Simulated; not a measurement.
The computed numbers are results of PBE, scalar-relativistic (no spin polarisation) in a plane-wave PAW code at 420 eV, 10×10×4 k-mesh, Gaussian smearing of 0.05 eV; PAW files: the program's generated set soft_2.

The calculation on XAs2, where X is one element, gave:

```
Space group                                           : C2/m (No. 12)
Conventional cell                                     : a = 9.437 Å, b = 3.419 Å, c = 7.838 Å, α = 90.00°, β = 119.70°, γ = 90.00°
Volume                                                : 18.30 Å³/atom
Band gap                                              : zero (semimetal)
Density of states at the Fermi level                  : about 0.05 states/(eV·atom) (so small a value isn't resolved on this mesh)
Bader charges                                         : As -0.47, -0.79; X 1.27 e
Formation energy from the elements (0 K, uncorrected) : -0.47 eV/atom
Bulk modulus (Birch–Murnaghan)                        : 132 GPa
Pressure derivative B0′                               : 4.5
```

Sites: As on 4i, As on 4i, X on 4i.

**Question.** Which element is X?
A. W
B. Ta
C. Re
D. Hf

**Answer.** B. X is Ta, so the compound is TaAs2.

The chain of runs began from a structure of the Materials Project database, expanded in volume; all values here are this work's own. Such entries can be computed or ordered models and not known phases.

For elements this heavy, spin–orbit coupling would shift levels and gaps; it isn't included here.

Wall times with 6 atoms in the input, where recorded: PBE fixed-volume relaxation (7 runs), 31 to 53 s each; PBE single point, 54 s. They ran on 4 threads of Arm Neoverse V2. Launch command: `dft run input.yaml --threads 4 --pin off --max-ram 7168MiB --backend cpu --events-out ev --progress --plain --runs-dir out`. The times give a sense of scale, and aren't a controlled comparison. The hosts were shared, so the times are rough. The program was a development build.
